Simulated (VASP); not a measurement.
BaLiF3:

```xyz
5
Lattice="3.9886 0.0000 0.0000 0.0000 3.9886 0.0000 0.0000 0.0000 3.9886" Properties=species:S:1:pos:R:3 pbc="T T T"
Ba    0.0000    0.0000    0.0000
Li    1.9943    1.9943    1.9943
F     0.0000    1.9943    1.9943
F     1.9943    1.9943    0.0000
F     1.9943    0.0000    1.9943
```

The cell comes from a database or a generator and needn't be the stable form of this composition.

```yaml
Program: VASP 6.6.1
Task: relaxation of cell and atoms
Functional: LDA
Potentials_or_basis: VASP PAW LDA potentials, release 64 (Ba_sv, Li_sv, F)
Cutoff: 600 eV
k_mesh: 8 × 8 × 8
Occupations: gaussian, width 0.03 eV
Spin: no spin polarisation
```

At the start: pressure -5.2 GPa; volume 12.69 Å³/atom.

**Question.** Where does the relaxation end?

**Answer.** Over 3 steps the energy falls by 14.1 meV/atom and the volume is 11.88 Å³/atom (-6.4 %); space group Pm-3m (No. 221, to 0.05 Å).

Step by step:
```csv
step,energy change (eV),largest force (eV/Å),pressure (GPa),volume (Å³)
1,0.0000,0.0000,-5.22,63.45
2,-0.0698,0.0000,-0.52,59.73
3,-0.0703,0.0000,0.01,59.40
```

Final structure:
```
CELL_PARAMETERS angstrom
3.90178 0.00000 0.00000
0.00000 3.90178 0.00000
0.00000 0.00000 3.90178
ATOMIC_POSITIONS crystal
Ba 0.00000 0.00000 0.00000
Li 0.50000 0.50000 0.50000
F 0.00000 0.50000 0.50000
F 0.50000 0.50000 0.00000
F 0.50000 0.00000 0.50000
```

Caveat: the cutoff is under 1.25 times the usual one of these potentials, so pressure, stress and relaxed cells hold a basis-set (Pulay) error.

Cost: the LDA cell relaxation behind this (5 atoms in its input) needed 29 s of wall time on one MPI rank of Intel Xeon 6975P-C (Granite Rapids). The command was `mpirun -np 1 vasp_std > vasp.out`. The host was shared with other jobs.
